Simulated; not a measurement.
**BeTe (F-43m): r²SCAN against PBEsol**

```xyz
2
Lattice="0.0000 2.8284 2.8284 2.8284 0.0000 2.8284 2.8284 2.8284 0.0000" Properties=species:S:1:pos:R:3 pbc="T T T"
Be    0.0000    0.0000    0.0000
Te    4.2426    4.2426    4.2426
```

This cell (22.63 Å³ an atom) was relaxed by PAW under r²SCAN, and each functional gets its own cell relaxed so. Quantity: Kohn-Sham band edges (generalised Kohn-Sham for r²SCAN; the gap between refined extrema, the direct gap on the fine mesh).

Runs: (1) r²SCAN, all-electron LAPW, scalar-relativistic; k mesh 8×8×8, fixed occupations, basis error target 1 meV/atom. (2) PBEsol, all-electron LAPW, scalar-relativistic; k mesh 8×8×8, fixed occupations, basis error target 1 meV/atom.

Under r²SCAN: gap = 2.37 eV, least direct gap = 4.04 eV, electron conductivity mass = 0.355 mₑ, ε∞ without local fields (PAW) = 7.12.

Question: Which way does PBEsol move the volume, and by how much?

Answer: a = 5.606 Å, 22.02 Å³ an atom: 2.7 % smaller.

Question: What does PBEsol give for these quantities?

Answer: 

```tsv
quantity	r²SCAN	PBEsol	change
gap	2.37 eV	1.84 eV	-23 %
least direct gap	4.04 eV	3.61 eV	-11 %
electron conductivity mass	0.355 mₑ	0.342 mₑ	-4 %
ε∞ without local fields (PAW)	7.12	8.15	+15 %
```

Caveats: no spin-orbit coupling on heavy atoms; semilocal gaps are low, and light masses and ε∞ follow the gap.

Time and hardware: 6 timed runs behind this (inputs of 2 atoms) took 5.7 to 45 s of wall time each (median 24 s), on one thread of Intel Xeon Platinum 8488C (Sapphire Rapids). Of these: PBEsol band structure (2 runs), 22 to 26 s each; r2SCAN band structure (2 runs), 40 to 45 s each. This isn't a like-for-like benchmark. The hosts were shared with other jobs. The program was a development build.
